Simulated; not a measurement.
Computed with an electronic-structure code, DFT PBE, scalar-relativistic, plane waves, PAW. All cells share a 420 eV cutoff and Γ-centred k meshes spaced about 0.3 Å⁻¹ or finer (0.25 for metals, 2π included). Collinear spin in cells that started with moments and kept them past the coarse steps, no spin elsewhere.

All energies are static (0 K, no zero-point motion). All come from trial cells, and lower structures may exist.

Question: Which of these relaxed structures of Cr2CoO4 is the lowest in energy?
A.

```
CELL_PARAMETERS angstrom
4.55411 0.00000 0.00000
0.00000 4.55411 0.00000
0.00000 0.00000 4.13649
ATOMIC_POSITIONS crystal
Cr 0.00000 0.50000 0.50000
Cr 0.50000 0.00000 0.50000
Co 0.00000 0.00000 0.00000
O 0.75848 0.75848 0.27616
O 0.24152 0.75848 0.72384
O 0.24152 0.24152 0.27616
O 0.75848 0.24152 0.72384
```

B.

```
CELL_PARAMETERS angstrom
2.66266 -3.04604 0.00000
2.66266 3.04604 0.00000
0.00000 0.00000 5.40785
ATOMIC_POSITIONS crystal
Cr 0.50000 0.50000 0.00000
Cr 0.50000 0.50000 0.50000
Co 0.00000 0.00000 0.50000
O 0.74860 0.74860 0.25930
O 0.25140 0.25140 0.25930
O 0.25140 0.25140 0.74070
O 0.74860 0.74860 0.74070
```

Answer: A. It has space group P-42m (No. 111); the next, B, with space group Cmmm (No. 65), lies 255 meV/atom higher. Largest moments: A 2.0 μB, B 2.5 μB. Counting O atoms around Co and Cr (those within 1.25 times the shortest such distance or 1.15 times the sum of covalent radii), the lowest and the next both have Cr 4, Co 4.

In such compounds of Co and Cr a zero gap at this level may well be an artefact, since no Hubbard U is applied. Another magnetic order may lie lower. Cells relaxed within their symmetry can be saddle points. A cell as deposited in COD, relaxed alike (Fd-3m), lies 251 meV/atom below the lowest cell that the search refined. Some candidate types were left out of the draw beforehand, so a known form may be missing.

Cost: 5 of the runs behind this (PBE cell relaxation; inputs of 7 to 14 atoms) took 75 s to 13 min of wall time each (median 9.5 min), on one thread of Arm Neoverse V1. Launch command: `dft run input.yaml --threads 1 --pin off --max-ram 2560MiB --backend cpu --events-out ev --progress --plain --runs-dir out`. The hosts were shared, and the program was a development build.
